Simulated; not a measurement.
**GeTe: how the settings move a single-point run**

Question: which choices in the input matter for GeTe?

Computed with an electronic-structure code (reference: DFT, PBEsol, PAW with the program's default frozen-core files, fully relativistic files with spin-orbit coupling, unless a step's input says otherwise).

**1. The starting structure**

The structure is trigonal, space group R3m (No. 160). The conventional cell has a = 4.189 Å, b = 4.189 Å, c = 11.037 Å, α = 90.00°, β = 90.00°, γ = 120.00°. Ge (site symmetry 3m) has 3 Te at 2.81 Å as nearest neighbours. Te (site symmetry 3m) is surrounded by 3 Ge at 2.81 Å.

As a file:

```cif
data_structure
_symmetry_space_group_name_H-M 'R3m:H'
_symmetry_Int_Tables_number 160
_cell_length_a 4.1890
_cell_length_b 4.1890
_cell_length_c 11.0371
_cell_angle_alpha 90.000
_cell_angle_beta 90.000
_cell_angle_gamma 120.000
_cell_volume 167.73
loop_
_atom_site_label
_atom_site_type_symbol
_atom_site_symmetry_multiplicity
_atom_site_Wyckoff_symbol
_atom_site_fract_x
_atom_site_fract_y
_atom_site_fract_z
_atom_site_occupancy
Ge1 Ge 3 a 0.66667 0.33333 0.32556 1
Te1 Te 3 a 0.33333 0.66667 0.19544 1
```

**2. Reference**

input.yaml reads:

```yaml
crystal:
  lattice:
    - [2.0944933972, 1.2092563267, 3.6790257848]
    - [-2.0944933972, 1.2092563267, 3.6790257848]
    - [0.0, -2.4185126534, 3.6790257848]
  atoms:
    - { symbol: Ge, position: [0.00777681, 0.00777681, 0.00777681] }
    - { symbol: Te, position: [0.47122319, 0.47122319, 0.47122319] }
kpoints:
  mp_grid: { grid: [9, 9, 9] }
  band_path:
    path:
      - [0.0, 0.0, 0.0]
      - [-0.5, -0.5, -0.5]
      - [-0.5, -0.238691094, -0.761308906]
      - [-0.238691094, 0.238691094, -0.5]
      - [0.0, 0.0, -0.5]
      - [0.0, 0.0, 0.0]
      - [0.0, 0.369345547, -0.369345547]
      - [-0.369345547, 0.0, -0.630654453]
      - [-0.5, 0.0, -0.5]
    npoints: 5
scf:
  occupations: { method: fermi_dirac, width: 0.03 }
hamiltonian:
  xc: pbesol
  pseudopotentials: { kind: paw_fr }
output:
  forces: true
  stress: true
  eigenvalues: true
  efg: { contact_densities: true }
magnetization:
  noncollinear: true
  spin_orbit: true
```

The run is started by

```console
dft run input.yaml --threads 1 --pin off --max-ram 2048MiB --backend cpu --events-out ev --progress --plain --runs-dir out
```

The main lines of its log:

```text
[...]
Basis set: ecut = 420 eV, 1087 PW (Γ), exchange–correlation on 60×60×60 points (8 copies of the dense FFT grid, shifted against one another)
[...]
Magnetic group: BNS 160.66 (UNI 1296), of the structure as read, at distance tolerance 3.8e-5 Å
k-points: 85 of 729 (time reversal used)
[...]
SCF iter   1: F=—  HF=-11157.932755 eV  |F-HF|=—  |Δ(HF+E_count)|=         —  Δρ=1.48e-2  dr2=9.45e-2  dr2_m=0.00e0 (ungated)  ethr=3.10e-3  |M|=0.00e0 ∫|m|=0.00e0 μB  |m|>n=0.0e0 m-floor=0.0e0 τ_xc=0.0e0  β_m=0.30  ⟨swp⟩=9.8  Hψ=17257  notcnv=0
preconditioner: auto → none  [insulator: Δε(μ)=0.522 eV  Ē_g=9.076 eV  σ=0.030 eV  W_gap=1.00  n_scr=14 (ndim 8)  ℏωp=15.7 eV  f_vac=0.000  D(μ)=0.00/eV (n_scr^D=0)  ε∞_Penn≈4.0]
SCF iter   2: F=—  HF=-11157.922247 eV  |F-HF|=—  |Δ(HF+E_count)|=   1.05e-2  Δρ=9.84e-3  dr2=3.95e-2  dr2_m=0.00e0 (ungated)  ethr=3.15e-4  |M|=0.00e0 ∫|m|=0.00e0 μB  |m|>n=0.0e0 m-floor=0.0e0 τ_xc=0.0e0  β_m=0.55  ⟨swp⟩=2.0  Hψ=4373  notcnv=0  defer=213
[...]
SCF iter   6: F=—  HF=-11157.917829 eV  |F-HF|=—  |Δ(HF+E_count)|=   4.43e-6  Δρ=4.62e-5  dr2=5.40e-7  dr2_m=0.00e0 (ungated)  ethr=5.61e-8  |M|=0.00e0 ∫|m|=0.00e0 μB  |m|>n=0.0e0 m-floor=0.0e0 τ_xc=0.0e0  β_m=0.60  ⟨swp⟩=3.0  Hψ=5215  notcnv=0  defer=214
SCF iter   7: F=-11157.917829 eV  HF=-11157.917829 eV  |F-HF|=5.11e-9  |Δ(HF+E_count)|=   2.07e-7  Δρ=1.09e-5  dr2=4.47e-8  dr2_m=0.00e0 (ungated)  ethr=3.33e-10  |M|=0.00e0 ∫|m|=0.00e0 μB  |m|>n=0.0e0 m-floor=0.0e0 τ_xc=0.0e0  ⟨swp⟩=10.4  Hψ=14402  notcnv=0
[...]
SCF converged after 7 iterations
Magnetization: |M| = 0.0000 μB,  M = (+0.0000, +0.0000, +0.0000) μB
[...]
Free energy (F): -11157.917829 eV
[...]
E sigma→0 (E₀):  -11157.917829 eV
[...]
Fermi energy:    8.924175 eV
[...]
  P = ⅓ Tr σ = -1.5523 GPa (-15.523 kbar)
[...]
```

Wall time 49 s (1 thread of Intel Xeon Platinum 8488C (Sapphire Rapids), shared host); peak memory 0.78 GiB.

**3. Variant: mp_grid.grid [11, 11, 11]**

Edit input.yaml of step 2 so:

```diff
@@ -9,3 +9,3 @@
 kpoints:
-  mp_grid: { grid: [9, 9, 9] }
+  mp_grid: { grid: [11, 11, 11] }
   band_path:
```

The run is started by

```console
dft run input.yaml --threads 1 --pin off --max-ram 2048MiB --backend cpu --events-out ev --progress --plain --runs-dir out
```

The program printed:

```text
Engine: dft
Pseudopotentials: kind: paw_fr
Pseudopotential: Ge, paw_fr, valence charge 14, recommended cutoff 420 eV (normal)#standard-fr
Pseudopotential: Te, paw_fr, valence charge 16, recommended cutoff 420 eV (normal)#standard-fr
Functional definition: PBEsol
  exchange = pbesol_x
  correlation = pbesol_c
non-collinear run that drives no moment, with spin-orbit: no starting moment large enough to seed its density (crystal.atoms[].spin), no starting occupations that ask for one, no magnetisation constraint and no magnetic field, so the semilocal B_xc is pinned to zero
Crystal: 2 atoms, lattice volume = 55.909 Å³
Basis set: ecut = 420 eV, 1087 PW (Γ), exchange–correlation on 60×60×60 points (8 copies of the dense FFT grid, shifted against one another)
Bands: 38, of which v1, the nominal top of the filled ones, is band 30 counted from 1 (29 counted from 0)
Symmetry: 6 space group operations + 6 with time reversal
Magnetic group: BNS 160.66 (UNI 1296), of the structure as read, at distance tolerance 3.8e-5 Å
k-points: 146 of 1331 (time reversal used)
Projection manifold: j_resolved (fully-relativistic pseudo-atomic orbitals)
Non-local potential: Ge, projectors of the file, l = 0: 2, l = 1: 4, l = 2: 6, l = 3: 2
Non-local potential: Te, projectors of the file, l = 0: 2, l = 1: 4, l = 2: 4, l = 3: 4
PAW form: soft (Blöchl's): semilocal exchange-correlation on the pseudo side does not see the compensation charge
PAW frozen core: Ge, regenerated for the run's functional, and the local potential with it (the file was generated under x = pbe(κ = 0.804, μ = 0.2195149727645171), c = pbe(β = 0.06672455060314922))
PAW frozen core: Te, regenerated for the run's functional, and the local potential with it (the file was generated under x = pbe(κ = 0.804, μ = 0.2195149727645171), c = pbe(β = 0.06672455060314922))
PAW one-centre angular grid: Ge, 590 points (default); XC on 64 Gauss nodes
PAW one-centre angular grid: Te, 590 points (default); XC on 64 Gauss nodes
Initial density: superposition of atomic densities (chi_scale 0.1, normalization cell, long waves kept (reshape's long-wave potential 0.00 eV rms))
Initial wavefunctions: pseudopotential atomic-orbital guess
Functional: x = pbesol(κ = 0.804, μ = 0.12345679012345678), c = pbesol(β = 0.046)
SCF iter   1: F=—  HF=-11157.930412 eV  |F-HF|=—  |Δ(HF+E_count)|=         —  Δρ=1.49e-2  dr2=9.47e-2  dr2_m=0.00e0 (ungated)  ethr=3.10e-3  |M|=0.00e0 ∫|m|=0.00e0 μB  |m|>n=0.0e0 m-floor=0.0e0 τ_xc=0.0e0  β_m=0.30  ⟨swp⟩=9.8  Hψ=29703  notcnv=0
preconditioner: auto → none  [insulator: Δε(μ)=0.398 eV  Ē_g=9.076 eV  σ=0.030 eV  W_gap=1.00  n_scr=14 (ndim 8)  ℏωp=15.7 eV  f_vac=0.000  D(μ)=0.00/eV (n_scr^D=0)  ε∞_Penn≈4.0]
SCF iter   2: F=—  HF=-11157.920011 eV  |F-HF|=—  |Δ(HF+E_count)|=   1.04e-2  Δρ=9.85e-3  dr2=3.96e-2  dr2_m=0.00e0 (ungated)  ethr=3.16e-4  |M|=0.00e0 ∫|m|=0.00e0 μB  |m|>n=0.0e0 m-floor=0.0e0 τ_xc=0.0e0  β_m=0.56  ⟨swp⟩=2.0  Hψ=7516  notcnv=0  defer=361
SCF iter   3: F=—  HF=-11157.916058 eV  |F-HF|=—  |Δ(HF+E_count)|=   3.95e-3  Δρ=1.72e-3  dr2=1.79e-3  dr2_m=0.00e0 (ungated)  ethr=1.32e-4  |M|=0.00e0 ∫|m|=0.00e0 μB  |m|>n=0.0e0 m-floor=0.0e0 τ_xc=0.0e0  β_m=0.51  ⟨swp⟩=3.0  Hψ=10360  notcnv=0  defer=365
SCF iter   4: F=—  HF=-11157.915607 eV  |F-HF|=—  |Δ(HF+E_count)|=   4.51e-4  Δρ=4.36e-4  dr2=7.18e-5  dr2_m=0.00e0 (ungated)  ethr=5.98e-6  |M|=0.00e0 ∫|m|=0.00e0 μB  |m|>n=0.0e0 m-floor=0.0e0 τ_xc=0.0e0  β_m=0.58  ⟨swp⟩=2.0  Hψ=8671  notcnv=0  defer=365
SCF iter   5: F=—  HF=-11157.915595 eV  |F-HF|=—  |Δ(HF+E_count)|=   1.22e-5  Δρ=1.48e-4  dr2=1.59e-5  dr2_m=0.00e0 (ungated)  ethr=2.39e-7  |M|=0.00e0 ∫|m|=0.00e0 μB  |m|>n=0.0e0 m-floor=0.0e0 τ_xc=0.0e0  β_m=0.54  ⟨swp⟩=2.0  Hψ=9563  notcnv=0  defer=365
SCF iter   6: F=—  HF=-11157.915591 eV  |F-HF|=—  |Δ(HF+E_count)|=   4.11e-6  Δρ=4.52e-5  dr2=5.13e-7  dr2_m=0.00e0 (ungated)  ethr=5.31e-8  |M|=0.00e0 ∫|m|=0.00e0 μB  |m|>n=0.0e0 m-floor=0.0e0 τ_xc=0.0e0  β_m=0.60  ⟨swp⟩=2.6  Hψ=8493  notcnv=0  defer=365
SCF iter   7: F=-11157.915591 eV  HF=-11157.915591 eV  |F-HF|=6.79e-9  |Δ(HF+E_count)|=   1.98e-7  Δρ=1.09e-5  dr2=4.56e-8  dr2_m=0.00e0 (ungated)  ethr=3.33e-10  |M|=0.00e0 ∫|m|=0.00e0 μB  |m|>n=0.0e0 m-floor=0.0e0 τ_xc=0.0e0  ⟨swp⟩=10.3  Hψ=24851  notcnv=0
SCF 1 converged in 7 iterations: F = -11157.915591 eV  dr2 = 4.56e-8
NSCF: frozen V_eff on 41 k-points
SCF converged after 7 iterations
Magnetization: |M| = 0.0000 μB,  M = (+0.0000, +0.0000, +0.0000) μB
Absolute magnetization: 0.0000 μB (∫|m|)
  site 0: m = (+0.0000, +0.0000, +0.0000) μB, |m| = 0.0000 μB  (R = 1.16 Å)
  site 1: m = (+0.0000, +0.0000, +0.0000) μB, |m| = 0.0000 μB  (R = 1.16 Å)
Free energy (F): -11157.915591 eV
Harris-Foulkes:  -11157.915591 eV  (|F-HF|=6.79e-9)
Internal energy: -11157.915588 eV  (E = F + TS)
E sigma→0 (E₀):  -11157.915589 eV
Entropy (-TS):   -0.000003 eV (-0.001 meV/atom)
Fermi energy:    8.963812 eV
--- Per-component energies (eV) ---
  E_band       = -409.081059
  E_kinetic    = 290.242470
  E_local      = -3609.339145  (includes V_loc(G=0)·N_el)
  E_nonlocal   = 108.416941
  E_hartree    = 1827.341075
  E_xc         = -198.038377
  E_vxc        = -168.235655  (∫ρ·V_xc dr)
  E_paw        = -6562.183676  (= ΣΔE_a)
  E_vpaw       = -684.848029  (= ΣTr[D̂ρ^β])
  E_aug_tail   = 0.000100  (compensation charges beyond the density's cutoff)
  E_ewald      = -3015.654534
  E_core_change = 1.299558  (= ΣΔE_core)
  E_smearing   = -0.000003  (= −TS)
  E_closure    = 0.000000  (closes the sum)
  Σ components = -11157.915591   (vs F -11157.915591, Δ=0.00e0)
--- Forces (eV/Å), atoms counted from 1 ---
  atom   1  Ge     0.00000000    -0.00000000    -0.15203602
  atom   2  Te     0.00000000    -0.00000000     0.15205414
  max |Σ_I F_I| component: 1.81e-5 eV/Å
--- Stress (GPa, compression-positive) ---
       -1.408053       0.000000      -0.000000
        0.000000      -1.408053      -0.000000
        0.000000       0.000000      -1.789199
  P = ⅓ Tr σ = -1.5351 GPa (-15.351 kbar)
--- Band table (eV; the first three rows and the last of 146) ---
  k-point 0: bands = ["-29.0038", "-29.0038", "-28.9892", "-28.9892", "-27.5394", "-27.5394", "-27.5271", "-27.5271", "-27.5197", "-27.5197", "-16.3987", "-16.3987", "-16.3901", "-16.3901", "-15.8165", "-15.8165", "-15.8094", "-15.8094", "-15.8042", "-15.8042", "-4.3483", "-4.3483", "3.7235", "3.7235", "6.4647", "6.4647", "7.1622", "7.1622", "7.2877", "7.2877", "11.0606", "11.0606", "11.7669", "11.7669", "12.0298", "12.0298", "14.6555", "14.6555"]
  k-point 1: bands = ["-29.0038", "-29.0038", "-28.9891", "-28.9891", "-27.5393", "-27.5393", "-27.5270", "-27.5270", "-27.5197", "-27.5196", "-16.3987", "-16.3986", "-16.3902", "-16.3900", "-15.8165", "-15.8164", "-15.8096", "-15.8095", "-15.8042", "-15.8040", "-4.2650", "-4.2641", "3.3589", "3.3908", "6.3797", "6.6094", "7.0889", "7.1795", "7.3539", "7.4243", "10.8944", "11.1111", "11.5074", "11.6689", "11.8145", "11.8222", "14.2357", "14.2365"]
  k-point 2: bands = ["-29.0036", "-29.0036", "-28.9890", "-28.9890", "-27.5390", "-27.5390", "-27.5270", "-27.5270", "-27.5195", "-27.5194", "-16.3986", "-16.3986", "-16.3903", "-16.3899", "-15.8165", "-15.8162", "-15.8099", "-15.8098", "-15.8040", "-15.8038", "-4.0192", "-4.0175", "2.5307", "2.5590", "6.3738", "6.6168", "7.0401", "7.0936", "7.5958", "7.6999", "10.4791", "10.7731", "11.0327", "11.2409", "11.3270", "11.3283", "14.0317", "14.0390"]
  k-point 145: bands = ["-29.0036", "-29.0036", "-28.9885", "-28.9885", "-27.5394", "-27.5393", "-27.5264", "-27.5264", "-27.5189", "-27.5189", "-16.3991", "-16.3990", "-16.3898", "-16.3896", "-15.8174", "-15.8173", "-15.8093", "-15.8093", "-15.8034", "-15.8032", "-3.1203", "-3.1192", "0.2635", "0.2732", "6.1186", "6.3335", "7.0183", "7.1107", "8.2359", "8.4784", "9.6787", "9.7110", "9.9333", "9.9447", "11.1424", "11.2455", "15.9362", "15.9723"]
```

Run time: 61 s. Hardware: 1 thread of Intel Xeon Platinum 8488C (Sapphire Rapids), shared host; peak memory 0.9 GiB.

Changing the k-point mesh moves the energy by +1.1 meV/atom, and the gap on the mesh goes from 0.53 to 0.41 eV. The energy is not variational in the mesh, so the sign tells nothing. A gap read on a mesh depends on which points the mesh holds, so that change can be sampling alone.

**4. All runs together**

```csv
run,ending,energy change,pressure (GPa),gap (eV),force (eV/Å),cycles,time
reference,converged,0,-1.6,0.53,0.15,7,49 s
"1: mp_grid.grid [11, 11, 11]",converged,+1.1 meV/atom,-1.5,0.41,0.15,7,61 s
```

Residual by cycle in the longest SCF loop of each run; runs are numbered as in the table. The quantity is the density residual dr2, in eV.

```csv
cycle,reference,run 1
1,0.0945,0.0947
2,0.0395,0.0396
3,0.00199,0.00179
4,7.5e-5,7.2e-5
5,1.7e-5,1.6e-5
6,5.4e-7,5.1e-7
7,4.5e-8,4.6e-8
```

**Reading.** Changing the k-point mesh moves the energy by +1.1 meV/atom, and the gap on the mesh goes from 0.53 to 0.41 eV. The energy is not variational in the mesh, so the sign tells nothing. A gap read on a mesh depends on which points the mesh holds, so that change can be sampling alone.
